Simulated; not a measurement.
**HfSi (Pnma) under several functionals**

Plane-wave DFT with scalar-relativistic PAW potentials. The same structure was relaxed (cell and atoms, symmetry kept) in separate runs at each level. No spin polarisation.

How do the levels PBE, PBEsol, r2SCAN compare?

```tsv
level	cutoff (eV)	k mesh	V (Å³/atom)	a (Å)	b (Å)	c (Å)	B0 (GPa)
PBEsol	420	6×10×8	16.677	6.822	3.760	5.202	159
r2SCAN	500	6×10×8	16.921	6.863	3.775	5.225	–
PBE	420	6×10×8	17.169	6.897	3.795	5.248	149
```

The usual order of volumes, PBEsol < PBE, holds here (16.677, 17.169 Å³/atom). As a rule PBEsol, built on the gradient expansion of slowly varying densities, lies between LDA and PBE; PBE's stronger gradient term for exchange weakens bonds. r2SCAN lies 1.4 % under PBE in volume. B0 goes from 158.9 to 148.6 GPa as the volume grows by 3.0 %; on one curve with B' = 4.1 the volume alone, B ∝ V^(−B'), would give 140.8 GPa, and the rest of the difference is the functional's own stiffness.

Spin–orbit coupling is left out, which can shift energies with elements as heavy as these.

Timing: 17 of the runs behind this (inputs of 8 atoms) took 65 s to 5.9 min of wall time each (median 1.8 min), on 2 threads of various AMD EPYC, Arm Neoverse and Intel Xeon processors. The hosts were shared with other jobs. The program was a development build.
